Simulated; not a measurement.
Space group P4/mmm (No. 123). a = 3.822 Å, b = 3.822 Å, c = 5.399 Å, α = 90.00°, β = 90.00°, γ = 90.00°
```
atom site symmetry x y z
  Ba    1d     4/mmm  0.5000  0.5000  0.5000
  Sr    1a     4/mmm  0.0000  0.0000  0.0000
   O    1c     4/mmm  0.5000  0.5000  0.0000
   O    1b     4/mmm  0.0000  0.0000  0.5000
```

Equation of state of this BaSrO2 structure (not necessarily the ground state), with shape and atoms relaxed at each volume where symmetry leaves them free. The calculation used DFT PBE, scalar-relativistic, plane waves, PAW.

Plane waves to 420 eV, a k mesh through Γ of 8×8×6 on the computed 4-atom cell and Gaussian smearing (0.02 eV); no spin polarisation.

```
V (Å³/atom) E − E(largest V) (meV/atom) P (GPa) gap on mesh (eV)
     17.354                        45.52    12.86              1.81
     17.946                         5.73     8.79              1.95
     18.537                       -20.21     5.36              2.08
     19.129                       -34.53     2.46              2.20
     19.721                       -38.92     0.00              2.29
     20.312                       -34.95    -2.09              2.38
     20.904                       -23.90    -3.85              2.45
     21.693                         0.00    -5.79              2.53
```

Question: Fit a third-order Birch–Murnaghan equation to E(V).

Answer: V0 = 19.72 Å³/atom, B0 = 75 GPa, B0' = 4.5.

Spin-orbit coupling is left out, which matters for the bands of heavy elements.

Wall times with 4 atoms in the input, where recorded: PBE fixed-volume relaxation (7 runs), 12 to 16 s each; PBE cell relaxation, 49 s. They ran on one thread of Arm Neoverse V1. Launch command: `dft run input.yaml --threads 1 --pin off --max-ram 2560MiB --backend cpu --events-out ev --progress --plain --runs-dir out`. This isn't a like-for-like benchmark. The hosts were shared, and the program was a development build.
